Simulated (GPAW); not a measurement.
# Cu2O (Cuprite) (Pn-3m) in GPAW: band structure with BLYP

Aim: the band structure of Cu2O (Cuprite) with BLYP.

Program: GPAW 26.7.0. These are calculated values, not measurements. Logs are shortened: lines on timing, memory, paths and dates and some standing lists are left out, and cuts for length are marked. The log counts tension as positive stress, the text compression.

**What was measured.**

From “Importance of surface oxygen vacancies for ultrafast hot carrier relaxation and transport in Cu2O”, 2021, arxiv:2103.03167, for a bulk crystal of Cu2O: band gap 2.17 eV (direct).

How close the calculation comes is told below.

**1. The structure**

Symmetry: Pn-3m, No. 224, cubic system. Conventional cell: a = 4.260 Å, b = 4.260 Å, c = 4.260 Å, α = 90.00°, β = 90.00°, γ = 90.00°. Cu (site symmetry -3m) has 2 O at 1.84 Å as nearest neighbours. Around O (site symmetry -43m) lie 4 Cu at 1.84 Å.

**2. Band structure, BLYP**

File run.py:

```python
from ase import Atoms
from ase.dft.bandgap import bandgap
from ase.io import write
from ase.units import Bohr, GPa
from gpaw import GPAW, PW, setup_paths
from gpaw.elf import elf_from_dft_calculation

setup_paths.insert(0, '.')

atoms = Atoms(['Cu', 'Cu', 'Cu', 'Cu', 'O', 'O'],
              cell=[[4.26, 0.0, 0.0],
                    [0.0, 4.26, 0.0],
                    [0.0, 0.0, 4.26]],
              scaled_positions=[[0.75, 0.25, 0.75],
                                [0.75, 0.75, 0.25],
                                [0.25, 0.75, 0.75],
                                [0.25, 0.25, 0.25],
                                [0.5, 0.5, 0.5],
                                [0.0, 0.0, 0.0]],
              pbc=True)

calc = GPAW(mode=PW(800),
            xc='BLYP',
            kpts={'size': (6, 6, 6), 'gamma': True},
            occupations={'name': 'fermi-dirac', 'width': 0.05},
            nbands=51,
            convergence={'density': 1e-05, 'energy': 1e-05},
            eigensolver='davidson',
            maxiter=150,
            txt='gpaw.txt')
atoms.calc = calc
energy = atoms.get_potential_energy()
forces = atoms.get_forces()
stress = atoms.get_stress()
calc.write('gs.gpw')
write('result.traj', atoms)
print(f'Energy: {energy:.6f} eV')
print('Forces (eV/A):')
print(forces.round(4))
print('Stress (GPa):', (stress / GPa).round(3))
print('Fermi level:', round(calc.get_fermi_level(), 4), 'eV')
print(f'Gap: {bandgap(calc)[0]:.4f} eV, direct: {bandgap(calc, direct=True)[0]:.4f} eV')

# fields on the real-space grid
write('density.cube', atoms, data=calc.get_pseudo_density() * Bohr**3)
write('potential.cube', atoms, data=calc.get_electrostatic_potential())
write('elf.cube', atoms, data=elf_from_dft_calculation(calc).data)

path = atoms.cell.bandpath('GXMGRX,MR', npoints=100, eps=1e-4)
bs_calc = calc.fixed_density(kpts=path, symmetry='off', nbands=72,
                             convergence={'bands': 'CBM+6.0', 'eigenstates': 1e-6}, txt='bands.txt')
bs = bs_calc.band_structure()
bs.write('bs.json')
print(f'Gap on the path: {bandgap(bs_calc)[0]:.4f} eV')
```

Potentials or basis: PAW data sets generated in the run's folder for this functional, pw.

Launch:

```bash
$ gpaw-setup -f BLYP Cu O
$ OMP_NUM_THREADS=1 python run.py
```

gpaw.txt:

```text
__  _  _
 | _ |_)|_||  |
 |__||  | ||/\| - 26.7.0

Input parameters:
  mode=PW(ecut=800.0),
  convergence={'density': 1e-05, 'energy': 1e-05},
  eigensolver=Davidson(niter=2),
  kpts=MonkhorstPack(size=(6, 6, 6), gamma=True),
  maxiter=150,
  nbands=51,
  occupations=Occupations(name='fermi-dirac', width=0.05),
  xc=XC(name='BLYP')

Diagonalizing LCAO Hamiltonian
Converting LCAO to pw mode
    .---------.
   /|         |
  / | Cu      |
 *  |         |
 |  |  O CuCu |
 |  .---------.
 | /Cu       /
 |/         /
 O---------*

Atoms  # Å, Bohr magnetons
|   | symbol |        x |        y |        z |    initial magnetic moments |
|---|--------|----------|----------|----------|-----------------------------|
| 0 |     Cu | 3.195000 | 1.065000 | 3.195000 | ( 0.0000,  0.0000,  0.0000) |
| 1 |     Cu | 3.195000 | 3.195000 | 1.065000 | ( 0.0000,  0.0000,  0.0000) |
| 2 |     Cu | 1.065000 | 3.195000 | 3.195000 | ( 0.0000,  0.0000,  0.0000) |
| 3 |     Cu | 1.065000 | 1.065000 | 1.065000 | ( 0.0000,  0.0000,  0.0000) |
| 4 |      O | 2.130000 | 2.130000 | 2.130000 | ( 0.0000,  0.0000,  0.0000) |
| 5 |      O | 0.000000 | 0.000000 | 0.000000 | ( 0.0000,  0.0000,  0.0000) |

Unit cell  # Å
| periodic |        x |        y |        z |  lengths |    angles |
|----------|----------|----------|----------|----------|-----------|
|      yes | 4.260000 | 0.000000 | 0.000000 | 4.260000 | 90.000000 |
|      yes | 0.000000 | 4.260000 | 0.000000 | 4.260000 | 90.000000 |
|      yes | 0.000000 | 0.000000 | 4.260000 | 4.260000 | 90.000000 |

Number of symmetries: 24
Symmetry operations  # r_c * U_cc + t_c -> r_c
|    | kind |            matrix            |
|----|------|------------------------------|
|  0 |  E   |  1, 0, 0,  0, 1, 0,  0, 0, 1 |
|  1 |  σ   |  1, 0, 0,  0, 0, 1,  0, 1, 0 |
|  2 |  σ   |  1, 0, 0,  0, 0,-1,  0,-1, 0 |
|  3 |  C2  |  1, 0, 0,  0,-1, 0,  0, 0,-1 |
|  4 |  σ   |  0, 1, 0,  1, 0, 0,  0, 0, 1 |
|  5 |  C3  |  0, 1, 0,  0, 0, 1,  1, 0, 0 |
|  6 |  C3  |  0, 1, 0,  0, 0,-1, -1, 0, 0 |
|  7 |  S4  |  0, 1, 0, -1, 0, 0,  0, 0,-1 |
|  8 |  C3  |  0, 0, 1,  1, 0, 0,  0, 1, 0 |
|  9 |  σ   |  0, 0, 1,  0, 1, 0,  1, 0, 0 |
| 10 |  S4  |  0, 0, 1,  0,-1, 0, -1, 0, 0 |
| 11 |  C3  |  0, 0, 1, -1, 0, 0,  0,-1, 0 |
| 12 |  C3  |  0, 0,-1,  1, 0, 0,  0,-1, 0 |
| 13 |  σ   |  0, 0,-1,  0, 1, 0, -1, 0, 0 |
| 14 |  S4  |  0, 0,-1,  0,-1, 0,  1, 0, 0 |
| 15 |  C3  |  0, 0,-1, -1, 0, 0,  0, 1, 0 |
| 16 |  S4  |  0,-1, 0,  1, 0, 0,  0, 0,-1 |
| 17 |  C3  |  0,-1, 0,  0, 0, 1, -1, 0, 0 |
| 18 |  C3  |  0,-1, 0,  0, 0,-1,  1, 0, 0 |
| 19 |  σ   |  0,-1, 0, -1, 0, 0,  0, 0, 1 |
| 20 |  C2  | -1, 0, 0,  0, 1, 0,  0, 0,-1 |
| 21 |  S4  | -1, 0, 0,  0, 0, 1,  0,-1, 0 |
| 22 |  S4  | -1, 0, 0,  0, 0,-1,  0, 1, 0 |
| 23 |  C2  | -1, 0, 0,  0,-1, 0,  0, 0, 1 |

BZ-sampling:
  Number of BZ points: 216
  Number of IBZ points: 20

  Monkhorst-Pack size: [6, 6, 6]
  Monkhorst-Pack shift: [0.08333333333333333, 0.08333333333333333, 0.08333333333333333]

K-points  # in reciprocal-cell coordinates
|     |                                coordinates |     weight |
|-----|--------------------------------------------|------------|
|   0 | (  0.00000000,   0.00000000,   0.00000000) | 0.00462963 |
|   1 | (  0.16666667,   0.00000000,   0.00000000) | 0.02777778 |
|   2 | (  0.16666667,   0.16666667,   0.00000000) | 0.05555556 |
|   3 | (  0.16666667,   0.16666667,   0.16666667) | 0.03703704 |
|   4 | (  0.33333333,   0.00000000,   0.00000000) | 0.02777778 |
|   5 | (  0.33333333,   0.16666667,   0.00000000) | 0.11111111 |
|   6 | (  0.33333333,   0.16666667,   0.16666667) | 0.11111111 |
|   7 | (  0.33333333,   0.33333333,   0.00000000) | 0.05555556 |
|   8 | (  0.33333333,   0.33333333,   0.16666667) | 0.11111111 |
|   9 | (  0.33333333,   0.33333333,   0.33333333) | 0.03703704 |
| ... |                                            |            |
|  19 | (  0.50000000,   0.50000000,   0.50000000) | 0.00462963 |

Plane wave coefficients: 4012
Cutoff: 800.0 eV

Spin-components: 1 (collinear spins)
Bands:           51
Projectors:      34
Spin-degeneracy: 2
Datatype:        complex128

Parallelization:
  kpt:    1
  domain: 1
  band:   1

Density:
  Valence electrons: 56.0
  Components: 1
  Grid points: [28 28 28]
  Charge: 0.0  # |e|

Potential:
  Grid points: [28 28 28]

species:
  Cu:
    name:    Copper
    Z:       29.0
    valence: 11
    core:    18
    charge:  0.0  # [|e|]
    compensation charges:
      type: gauss
      rc: 0.33  # [Å]
      lmax: 2
    cutoffs:
      filter: 2.06  # [Å]
      core: 2.43  # [Å]
    projectors
    | kind |    occ | energy [eV] | rcut [Å] |
    |------|--------|-------------|----------|
    |   4s |  1.000 |      -4.650 |    1.164 |
    |   4p |  0.000 |      -0.723 |    1.164 |
    |   3d | 10.000 |      -5.009 |    1.058 |
    |    s |        |      22.562 |    1.164 |
    |    p |        |      26.488 |    1.164 |
    |    d |        |      22.203 |    1.058 |

    Using partial waves for Cu as LCAO basis

  O:
    name:    Oxygen
    Z:       8.0
    valence: 6
    core:    2
    charge:  0.0  # [|e|]
    compensation charges:
      type: gauss
      rc: 0.21  # [Å]
      lmax: 2
    cutoffs:
      filter: 1.17  # [Å]
      core: 0.83  # [Å]
    projectors
    | kind |    occ | energy [eV] | rcut [Å] |
    |------|--------|-------------|----------|
    |   2s |  2.000 |     -23.831 |    0.688 |
    |   2p |  4.000 |      -9.023 |    0.598 |
    |    s |        |       3.380 |    0.688 |
    |    p |        |      18.189 |    0.598 |
    |    d |        |       0.000 |    0.619 |

    Using partial waves for O as LCAO basis

Reference energy: -184210.976388  # eV

eigensolver:
  Davidson
  Converge bands: occupied
  niter=2

density mixing:
  MSR1-Mixer
  Pratt-step length: 0.05
  Maximum mixing coefficient: 0.75
  Old densities: 10
  SVD Regularization: 0.005
  Good broyden scale: 1.0
  Trust region scale: 1.0
  Backstep threshold: 4.0
  History deletion threshold: 6.0
  Fourier metric: weight=20.0, sigma=0.015

occupation numbers:
  Fermi-Dirac:
    width: 0.0500  # eV

poisson solver:
  ecut: 6400.0  # eV

xc functional:
  name: BLYP with 2 nearest neighbor stencil

convergence criteria:
- Maximum integral of absolute [dens]ity change: 1e-05 electrons / valence electron
- Maximum [total energy] change in last 3 cyles: 1e-05 eV / valence electron
- Maximum integral of absolute [eigenst]ate change: 4e-08 eV^2 / valence electron
maximum number of iterations: 150

SCF iterations
|iter     | |      energy | eigst |  dens |
|---------|-|-------------|-------|-------|
|iter:   1| |  -30.637370 | +0.36 |       |
|iter:   2| |  -28.488736 | -1.42 | -1.01 |
|iter:   3| |  -25.051215 | -1.04 | -1.11 |
|iter:   4| |  -25.003054 | -3.16 | -1.74 |
|iter:   5| |  -24.968828 | -3.09 | -1.88 |
|iter:   6| |  -24.968111 | -4.31 | -2.84 |
|iter:   7| |  -24.968036 | -5.31 | -3.04 |
|iter:   8| |  -24.968044c| -5.73 | -3.44 |
|iter:   9| |  -24.968044c| -6.69 | -4.13 |
|iter:  10| |  -24.968043c| -7.63c| -4.47 |
|iter:  11| |  -24.968043c| -7.94c| -4.81 |
|iter:  12| |  -24.968043c| -9.43c| -5.45c|

Converged in 12 steps
Energy contributions relative to reference atoms: (reference = -184210.976388)

Energy contributions:
  Kinetic:          14.265633
  Coulomb:         -20.937462
  Zero:              0.548637
  External:          0.000000
  Xc:              -18.844838
  Entropy:          -0.000026
  Spinorbit:         0.000000
  ----------------------------
  Free energy:     -24.968056
  Extrapolated:    -24.968043

dipole moment: (-11.913052, -11.913052, -11.913052)  # |e|*Ang

Fermi level: 6.045
Eigenvalues  # (at kpt = [0.000, 0.000, 0.000])
| band index |      eig [eV] | occ [0-2] |
|------------|---------------|-----------|
|          0 |       -14.379 |     2.000 |
|        ... |               |           |
|         20 |         3.895 |     2.000 |
|         21 |         3.895 |     2.000 |
|         22 |         4.089 |     2.000 |
|         23 |         4.089 |     2.000 |
|         24 |         4.089 |     2.000 |
|         25 |         5.662 |     1.999 |
|         26 |         5.662 |     1.999 |
|         27 |         5.662 |     1.999 |
|         28 |         6.331 |     0.007 |
|         29 |         7.109 |     0.000 |
|         30 |         7.109 |     0.000 |
|         31 |        13.645 |     0.000 |
|         32 |        13.645 |     0.000 |
|         33 |        13.645 |     0.000 |
|         34 |        15.040 |     0.000 |
|         35 |        15.040 |     0.000 |
|        ... |               |           |
|         50 |        29.188 |     0.000 |

Gap: 0.669 eV
Transition (v -> c):
  (s=0, k=0, n=27, [0.00, 0.00, 0.00]) -> (s=0, k=0, n=28, [0.00, 0.00, 0.00])
No difference between direct/indirect transitions

Forces  # eV/Ang
|        x |        y |        z |
|----------|----------|----------|
| -0.00000 |  0.00000 | -0.00000 |  # Cu   0
| -0.00000 | -0.00000 |  0.00000 |  # Cu   1
|  0.00000 | -0.00000 | -0.00000 |  # Cu   2
|  0.00000 |  0.00000 |  0.00000 |  # Cu   3
|  0.00000 |  0.00000 |  0.00000 |  # O    4
| -0.00000 |  0.00000 | -0.00000 |  # O    5

Stress tensor  # eV/Ang^3
|         x |         y |         z |
|-----------|-----------|-----------|
| -0.054971 |  0.000000 |  0.000000 |
|  0.000000 | -0.054971 | -0.000000 |
|  0.000000 | -0.000000 | -0.054971 |

# Writing to gs.gpw (mode='')
```

It took 6 min on 1 thread of Arm Neoverse V2, shared host; peak memory 0.86 GiB.

Results:

- Free energy: -24.9681 eV
- Pressure: 8.8 GPa
- Band gap on the k mesh: 0.67 eV, direct
- Band gap along the path: 0.67 eV, direct

Levels at the corners of the path, in eV from the valence-band top:
| point | band 24 | band 25 | band 26 | band 27 | band 28 | band 29 | band 30 | band 31 | band 32 | band 33 |
| --- | --- | --- | --- | --- | --- | --- | --- | --- | --- | --- |
| Γ | -1.57 | -1.57 | 0.00 | 0.00 | 0.00 | 0.67 | 1.45 | 1.45 | 7.98 | 7.98 |
| X | -1.69 | -1.20 | -1.20 | -0.39 | -0.39 | 2.39 | 2.39 | 4.40 | 4.40 | 7.38 |
| M | -1.48 | -1.21 | -1.21 | -0.65 | -0.65 | 2.09 | 2.09 | 3.99 | 3.99 | 6.89 |
| Γ | -1.57 | -1.57 | 0.00 | 0.00 | 0.00 | 0.67 | 1.45 | 1.45 | 7.98 | 7.98 |
| R | -1.63 | -0.95 | -0.58 | -0.58 | -0.58 | 2.66 | 2.66 | 2.66 | 4.97 | 4.97 |
| X | -1.69 | -1.20 | -1.20 | -0.39 | -0.39 | 2.39 | 2.39 | 4.40 | 4.40 | 7.38 |
| M | -1.48 | -1.21 | -1.21 | -0.65 | -0.65 | 2.09 | 2.09 | 3.99 | 3.99 | 6.89 |
| R | -1.63 | -0.95 | -0.58 | -0.58 | -0.58 | 2.66 | 2.66 | 2.66 | 4.97 | 4.97 |

Caveat: with these Cu and Au data sets, volumes or pressures lay over 1.5 % or 2 GPa off other programs in two to four cells of ten.

**3. How close it comes**

Step 2. Measured gap of Cu2O: 2.17 eV (direct; quoted in “Importance of surface oxygen vacancies for ultrafast hot carrier relaxation and transport in Cu2O”, 2021, arxiv:2103.03167). This calculation gives 0.67 eV (-1.50 eV). So large a miss can be the level of theory's own, or it may mean another phase, state or a wrong row. The value is that of BLYP, without temperature or zero-point motion. Semilocal functionals fall short of measured gaps as a rule.
